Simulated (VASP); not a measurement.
Input of a VASP 6.6.1 run:

Contents of INCAR:

```
SYSTEM = GaS
ALGO = Fast
DIPOL = 0.5 0.5 0.500
EDIFF = 1E-6
ENCUT = 520
GGA = PE
IDIPOL = 3
ISIF = 2
ISMEAR = 0
IVDW = 12
KPAR = 2
LASPH = .TRUE.
LCHARG = .FALSE.
LDIPOL = .TRUE.
LREAL = .FALSE.
LVACPOTAV = .TRUE.
LVHAR = .TRUE.
LWAVE = .FALSE.
NBANDS = 27
NELM = 80
PREC = Accurate
SIGMA = 0.03
```

KPOINTS

```
k-points
0
G
  12 12 1
  0 0 0
```

POSCAR

```
GaS                                     
1.0
    3.5891713140      0.0000000000      0.0000000000
   -1.7945856570      3.1083135339      0.0000000000
    0.0000000000      0.0000000000     22.6500000000
  S               Ga            
     2     2
Direct
     0.3333333300000021    0.6666666699999979    0.3975435693562162
     0.3333333300000021    0.6666666699999979    0.6024564306437838
     0.6666666699999979    0.3333333300000021    0.4458841950503967
     0.6666666699999979    0.3333333300000021    0.5541158049496033
```

File KPOINTS_OPT:

```
explicit points
67
Reciprocal
 0.0000000000  0.0000000000  0.0000000000 1
 0.0357142900  0.0000000000  0.0000000000 1
 0.0714285700  0.0000000000  0.0000000000 1
 0.1071428600  0.0000000000  0.0000000000 1
 0.1428571400  0.0000000000  0.0000000000 1
 0.1785714300  0.0000000000  0.0000000000 1
 0.2142857100  0.0000000000  0.0000000000 1
 0.2500000000  0.0000000000  0.0000000000 1
 0.2857142900  0.0000000000  0.0000000000 1
 0.3214285700  0.0000000000  0.0000000000 1
 0.3571428600  0.0000000000  0.0000000000 1
 0.3928571400  0.0000000000  0.0000000000 1
 0.4285714300  0.0000000000  0.0000000000 1
 0.4642857100  0.0000000000  0.0000000000 1
 0.5000000000  0.0000000000  0.0000000000 1
 0.4791666700  0.0416666700  0.0000000000 1
 0.4583333300  0.0833333300  0.0000000000 1
 0.4375000000  0.1250000000  0.0000000000 1
 0.4166666700  0.1666666700  0.0000000000 1
 0.3958333300  0.2083333300  0.0000000000 1
 0.3750000000  0.2500000000  0.0000000000 1
 0.3541666700  0.2916666700  0.0000000000 1
 0.3333333300  0.3333333300  0.0000000000 1
 0.3137254900  0.3137254900  0.0000000000 1
 0.2941176500  0.2941176500  0.0000000000 1
 0.2745098000  0.2745098000  0.0000000000 1
 0.2549019600  0.2549019600  0.0000000000 1
 0.2352941200  0.2352941200  0.0000000000 1
 0.2156862700  0.2156862700  0.0000000000 1
 0.1960784300  0.1960784300  0.0000000000 1
 0.1764705900  0.1764705900  0.0000000000 1
 0.1568627500  0.1568627500  0.0000000000 1
 0.1372549000  0.1372549000  0.0000000000 1
 0.1176470600  0.1176470600  0.0000000000 1
 0.0980392200  0.0980392200  0.0000000000 1
 0.0784313700  0.0784313700  0.0000000000 1
 0.0588235300  0.0588235300  0.0000000000 1
 0.0392156900  0.0392156900  0.0000000000 1
 0.0196078400  0.0196078400  0.0000000000 1
 0.0000000000  0.0000000000  0.0000000000 1
 0.0000000000  0.0000000000  0.0000000000 1
 0.0068468500 -0.0034234200  0.0000000000 1
-0.0068468500  0.0034234200  0.0000000000 1
 0.0199699700 -0.0099849800  0.0000000000 1
-0.0199699700  0.0099849800  0.0000000000 1
-0.0000000000  0.0059295400  0.0000000000 1
 0.0000000000 -0.0059295400  0.0000000000 1
-0.0000000000  0.0172945000  0.0000000000 1
 0.0000000000 -0.0172945000  0.0000000000 1
 0.5000000000  0.0000000000  0.0000000000 1
 0.5068468500 -0.0034234200  0.0000000000 1
 0.4931531500  0.0034234200  0.0000000000 1
 0.5199699700 -0.0099849800  0.0000000000 1
 0.4800300300  0.0099849800  0.0000000000 1
 0.5000000000  0.0059295400  0.0000000000 1
 0.5000000000 -0.0059295400  0.0000000000 1
 0.5000000000  0.0172945000  0.0000000000 1
 0.5000000000 -0.0172945000  0.0000000000 1
 0.3333333300  0.3333333300  0.0000000000 1
 0.3401801800  0.3299099100  0.0000000000 1
 0.3264864800  0.3367567500  0.0000000000 1
 0.3533033000  0.3233483500  0.0000000000 1
 0.3133633600  0.3433183100  0.0000000000 1
 0.3333333300  0.3392628700  0.0000000000 1
 0.3333333300  0.3274037900  0.0000000000 1
 0.3333333300  0.3506278300  0.0000000000 1
 0.3333333300  0.3160388300  0.0000000000 1
```

Potentials or basis: VASP PAW PBE potentials, release 64 (S, Ga_d).

Launch:

```console
$ cat potpaw_PBE.64/S/POTCAR potpaw_PBE.64/Ga_d/POTCAR > POTCAR
$ mpirun -np 2 vasp_std > vasp.out
```

Task: Estimate the band gap on the k mesh.

Result: 2.56 eV, indirect (least direct gap 2.74 eV).

Task: What does it give for the ionisation potential of the upper face?

Result: 6.26 eV.

Task: Estimate the largest force.

Result: 0.004 eV/Å.

Forces in eV/Å, atoms in the order of the input:
```
S    0.000  0.000  0.004
S    0.000  0.000 -0.004
Ga   0.000  0.000  0.003
Ga   0.000  0.000 -0.003
```

PBE gaps usually lie below the measured ones, often by a third to a half.

Cost: the PBE+D3(BJ) band structure behind this (4 atoms in its input) took 2.5 min of wall time on 2 MPI ranks of Intel Xeon 6975P-C (Granite Rapids). The host was shared with other jobs.
